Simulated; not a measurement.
## TaS2: the effect of functional

Crystal: TaS2.

```
CELL_PARAMETERS angstrom
3.41570 0.00000 0.00000
-1.70785 2.95809 0.00000
0.00000 0.00000 5.97493
ATOMIC_POSITIONS crystal
Ta 0.00000 0.00000 0.00000
S 0.66667 0.33333 0.75000
S 0.33333 0.66667 0.25000
```

The cell isn't the ideal one: volume scaled by 1.06.

Alike in all runs:

* Program: an electronic-structure code
* Task: single point
* Potentials or basis: all-electron LAPW, scalar-relativistic
* Cutoff: 246 eV (chosen from the basis error)
* Basis error allowed: 0.002 eV/atom
* k mesh: 9 × 9 × 5
* Occupations: fermi-dirac, width 0.05 eV
* Spin: no spin polarisation

Question: One run gave: pressure -0.6 GPa; largest force 0.05 eV/Å. Which functional did it use?
A. r2SCAN
B. LDA
C. PBEsol

Answer: A.

| functional | pressure (GPa) | largest force (eV/Å) |
| --- | --- | --- |
| LDA | -6.0 | 0.14 |
| PBEsol | -3.3 | 0.06 |
| r2SCAN | -0.6 | 0.05 |

Caveats: this functional lacks dispersion, which binds the layers, so the pressure and a relaxed spacing across them are unreliable (some runs).

Wall times with 3 atoms in the input: LDA single point, 3.8 s; PBEsol single point, 3.8 s; r2SCAN single point, 5 s. They ran on 2 threads of AMD EPYC 9R45 (Zen 5). This isn't a like-for-like benchmark. The hosts were shared, so the times are rough. The program was a development build.
